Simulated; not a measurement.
Set up this calculation, as the native input.

```yaml
Task: density of states
Functional: PBEsol
Potentials_or_basis: all-electron PAW datasets made for the crystal
Cutoff: 320 eV (chosen from the basis error)
k_mesh: 9 × 9 × 5
Occupations: fermi-dirac, width 0.05 eV
Spin: no spin polarisation
```

TiSeS:

```
CELL_PARAMETERS angstrom
3.48827 0.00000 0.00000
-1.74413 3.02093 0.00000
0.00000 0.00000 6.18189
ATOMIC_POSITIONS crystal
Se 0.66667 0.33333 0.24321
Ti 0.33333 0.66667 0.98598
S 0.00000 0.00000 0.77081
```

The cell comes from a database or a generator and needn't be the stable form of this composition.

The input as run:

input.yaml

```yaml
crystal:
  lattice:
    - [3.4882679803, 0.0, 0.0]
    - [-1.7441339901, 3.0209286861, 0.0]
    - [0.0, 0.0, 6.18189375]
  atoms:
    - { symbol: Se, position: [0.6666666667, 0.3333333333, 0.24321068] }
    - { symbol: Ti, position: [0.3333333333, 0.6666666667, 0.9859768] }
    - { symbol: S, position: [0.0, 0.0, 0.77081351] }
kpoints:
  mp_grid: { grid: [9, 9, 5] }
scf:
  occupations: { method: fermi_dirac, width: 0.05 }
hamiltonian:
  xc: pbesol
  pseudopotentials: { kind: all_electron, datasets: crystal }
output:
  forces: true
  stress: true
  eigenvalues: true
  dos: { projected: false, de: 0.1, e_range: [-20, 6] }
  elf: true
  volumetric_format: npy
```

Potentials or basis: all-electron PAW datasets made for the crystal.

Command:

```sh
$ dft run input.yaml --threads 2 --pin off --max-ram 8192MiB --backend cpu --events-out ev --progress --plain --runs-dir out
```

Results of the run:

| Quantity | Value |
| --- | --- |
| Pressure | -2.8 GPa |
| Largest force | 0.153 eV/Å |
| Band gap on the k mesh | none (metal or under the smearing width) |

Caveat: the program warned that the printed levels may be off, so bands, gaps and densities of states are rough; this functional lacks dispersion, which binds the layers, so the pressure and a relaxed spacing across them are unreliable; the density of states is complete only up to the lowest level of the last band computed.

Run time: 16 s on 2 threads of Arm Neoverse V2 (shared host), peak memory 0.78 GiB.
